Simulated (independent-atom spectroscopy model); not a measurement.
# Characterising KNa2BN2 on paper

What would one expect for KNa2BN2? Wanted: its electron mean free paths, its photoelectron survey, its attenuation of X-rays and its core-loss edges.

The numbers are computed with independent-atom spectroscopy model (version 2): independent atoms, textbook formulas over atomic cross sections; no chemical shifts or fine structure; level and line energies, yields and scattering factors come from tables.

**1. The sample**

```
formula          : KNa2BN2
density          : 2.182 g/cm³ (from a DFT-relaxed cell)
molar mass       : 123.90 g/mol
atoms per volume : 63.6 per nm³
```

```
element  atoms (%)  mass (%)
      K       16.7      31.6
     Na       33.3      37.1
      B       16.7       8.7
      N       33.3      22.6
```

**2. Electron mean free paths**

Model: electron mean free paths: inelastic by TPP-2M with the stated gap parameter, elastic and transport from Dirac partial-wave cross sections of free atoms, attenuation length as the inelastic path times 1 - 0.738 albedo.

Settings:

```json
{
  "elements": ["K", "Na", "B", "N"],
  "counts": [1, 2, 1, 2],
  "density": 2.182,
  "electron_energy": [500.0, 700.0, 1000.0, 1200.0, 1400.0, 3000.0, 3190.0, 4510.0],
  "valence_electrons": 16,
  "tpp_gap_parameter": 0.0
}
```

Units: density in g/cm³, electron_energy in eV, tpp_gap_parameter in eV.

Values from the result record (blanks as "-"):

```text
{
  "status": "converged",
  "inelastic [nm]": [1.4427, 1.8556, 2.4442, 2.8218, 3.1905, 5.9402, 6.2509, 8.3502],
  "elastic [nm]": [1.132, 1.429, 1.8475, 2.1196, 2.3803, 4.3595, 4.5914, 6.1477],
  "transport [nm]": [6.5077, 10.586, 18.09, 24.03, 30.543, 104.71, 116.13, 208.05],
  "albedo": [0.18146, 0.14914, 0.11903, 0.10509, 0.094579, 0.053684, 0.051079, 0.038587],
  "attenuation_length [nm]": [1.2495, 1.6514, 2.2295, 2.603, 2.9678, 5.7049, 6.0153, 8.1125],
  "plasmon_energy [eV]": 15.286
}
```

```
energy (eV)  inelastic (nm)  elastic (nm)  transport (nm)  3 × attenuation length (nm)
      500.0            1.44          1.13            6.51                         3.75
      700.0            1.86          1.43            10.6                         4.95
       1000            2.44          1.85            18.1                         6.69
       1200            2.82          2.12            24.0                         7.81
       1400            3.19          2.38            30.5                         8.90
       3000            5.94          4.36             105                         17.1
       3190            6.25          4.59             116                         18.0
       4510            8.35          6.15             208                         24.3
```

**3. XPS survey**

Model: photoelectron survey: area = atoms x Dirac-Hartree-Slater cross section x dipole angular factor (unpolarised) x TPP-2M path with the stated gap; tabulated elemental binding energies, no chemical shifts, flat transmission; full shells over 14 eV, above 150 eV kinetic energy and 1 percent.

Settings:

```json
{
  "elements": ["K", "Na", "B", "N"],
  "counts": [1, 2, 1, 2],
  "density": 2.182,
  "photon_energy": 1486.7,
  "source_analyser_angle": 90,
  "valence_electrons": 16,
  "tpp_gap_parameter": 0.0
}
```

Units: density in g/cm³, photon_energy in eV, source_analyser_angle in degrees, tpp_gap_parameter in eV.

Values from the result record (blanks as "-"):

```text
{
  "status": "converged",
  "peak_element": ["K", "Na", "K", "Na", "B", "K", "K", "K", "N", "Na"],
  "peak_orbital": ["3p", "2p", "3s", "2s", "1s", "2p3/2", "2p1/2", "2s", "1s", "1s"],
  "peak_binding [eV]": [18.3, 30.5, 34.8, 63.5, 188.0, 294.6, 297.3, 378.6, 401.6, 1070.8],
  "peak_area [% of strongest]": [4.7565, 4.6067, 4.2621, 12.439, 6.5897, 29.471, 15.085, 27.95, 42.603, 100.0]
}
```

With kinetic energies (work function left out):

```
   peak  binding (eV)  kinetic (eV)  area (%)
   K 3p          18.3        1468.4      4.76
  Na 2p          30.5        1456.2      4.61
   K 3s          34.8        1451.9      4.26
  Na 2s          63.5        1423.2      12.4
   B 1s         188.0        1298.7      6.59
K 2p3/2         294.6        1192.1      29.5
K 2p1/2         297.3        1189.4      15.1
   K 2s         378.6        1108.1      27.9
   N 1s         401.6        1085.1      42.6
  Na 1s        1070.8         415.9       100
```

Spectrum (XPS), without widths or background.

```
   K 3p 18.30      4.76 ##
  Na 2p 30.50      4.61 #
   K 3s 34.80      4.26 #
  Na 2s 63.50      12.4 ####
   B 1s 188.0      6.59 ##
K 2p3/2 294.6      29.5 #########
K 2p1/2 297.3      15.1 #####
   K 2s 378.6      27.9 #########
   N 1s 401.6      42.6 ##############
   Na 1s 1071       100 ################################
```
(% of the strongest)

**4. Attenuation of hard X-rays**

Model: mass attenuation by the mixture rule over the Elam, Ravel and Sieber tables (photoabsorption, coherent and incoherent scattering); narrow-beam half-value layer.

Settings:

```json
{
  "elements": ["K", "Na", "B", "N"],
  "counts": [1, 2, 1, 2],
  "density": 2.182,
  "photon_energy": [6.9, 15, 17.6, 30, 40, 59.54, 80, 200, 282.0, 661.7]
}
```

Units: density in g/cm³, photon_energy in keV.

Values from the result record (blanks as "-"):

```text
{
  "status": "converged",
  "mass_attenuation [cm^2/g]": [89.729, 9.9589, 6.3021, 1.4311, 0.70077, 0.32211, 0.21917, 0.1239, 0.10768, 0.075055],
  "half_value_layer [mm]": [0.035403, 0.31898, 0.50407, 2.2197, 4.5331, 9.8621, 14.494, 25.639, 29.5, 42.325],
  "photo_share [%]": [99.082, 95.764, 94.139, 82.338, 69.103, 43.282, 25.02, 2.4566, 0.99006, 0.13811],
  "coherent_share [%]": [0.81382, 2.9144, 3.6802, 7.1763, 9.1701, 10.103, 8.733, 2.723, 1.6006, 0.42338],
  "incoherent_share [%]": [0.10467, 1.3216, 2.1804, 10.486, 21.727, 46.615, 66.247, 94.82, 97.409, 99.439]
}
```

Linear coefficient and transmission through 1 mm:

```
energy (keV)  μ/ρ (cm²/g)  μ (1/cm)  half-value layer (mm)  through 1 mm
       6.900         89.7       196                 0.0354       3.1e-09
       15.00         9.96      21.7                  0.319          0.11
       17.60         6.30      13.8                  0.504          0.25
       30.00         1.43      3.12                   2.22          0.73
       40.00        0.701      1.53                   4.53          0.86
       59.54        0.322     0.703                   9.86          0.93
       80.00        0.219     0.478                   14.5          0.95
       200.0        0.124     0.270                   25.6          0.97
       282.0        0.108     0.235                   29.5          0.98
       661.7       0.0751     0.164                   42.3          0.98
```

**5. EELS edges**

Model: core-loss signal of a thin specimen = atoms x partial cross section (first Born, Dirac-Hartree-Slater continuum), each subshell from its own tabulated edge; single scattering, no white lines; K, p, d and f edges from 35 to 3200 eV, the lower partner alone where a pair is split widely.

Settings:

```json
{
  "elements": ["K", "Na", "B", "N"],
  "counts": [1, 2, 1, 2],
  "density": 2.182,
  "beam_energy": 300,
  "collection_angle": 10,
  "window": 200
}
```

Units: density in g/cm³, beam_energy in keV, collection_angle in mrad, window in eV.

Values from the result record (blanks as "-"):

```text
{
  "status": "converged",
  "edge_element": ["B", "K", "N", "Na"],
  "edge_name": ["K", "L23", "K", "K"],
  "edge_energy [eV]": [188.0, 294.6, 401.6, 1070.8],
  "edge_cross_section [b]": [12203.0, 23200.0, 3458.7, 453.55],
  "edge_signal [% of strongest]": [52.602, 100.0, 29.817, 3.91]
}
```

Spectrum (EELS); heights are relative areas.

```
  B K 188.0      52.6 ###########################
K L23 294.6       100 ################################
  N K 401.6      29.8 ######################
  Na K 1071      3.91 ######
```
(bars on a logarithmic scale, % of the strongest)

**6. Results**

| quantity | value |
| --- | --- |
| inelastic path at 1000 eV | 2.44 nm |
| attenuation length there | 2.23 nm |
| free-electron plasmon energy | 15.3 eV |
| strongest photoelectron peak | Na 1s, 1071 eV |
| half-value layer at 6.900 and 661.7 keV | 0.0354 and 42.3 mm |
| strongest loss edge | K L23, 294.6 eV |

At 1000 eV, 95 % of a signal at normal exit comes from the top 6.7 nm (three attenuation lengths). Above that the inelastic path grows about as energy to the power 0.82. With the gap parameter at zero the paths are too short if the compound is an insulator. In the survey the strongest is Na 1s at 1071 eV; Na gives 47 % of the summed signal with 33 % of the atoms. The 2s peaks of N, O and F are left out. Absorption leads at 40.00 keV and Compton scattering from 59.54 keV on. The strongest feature of the loss spectrum is K L23 at 294.6 eV. With 17 % of the atoms, K carries 54 % of the listed signal. Independent atoms give no chemical shifts, near-edge structure or detector effects.
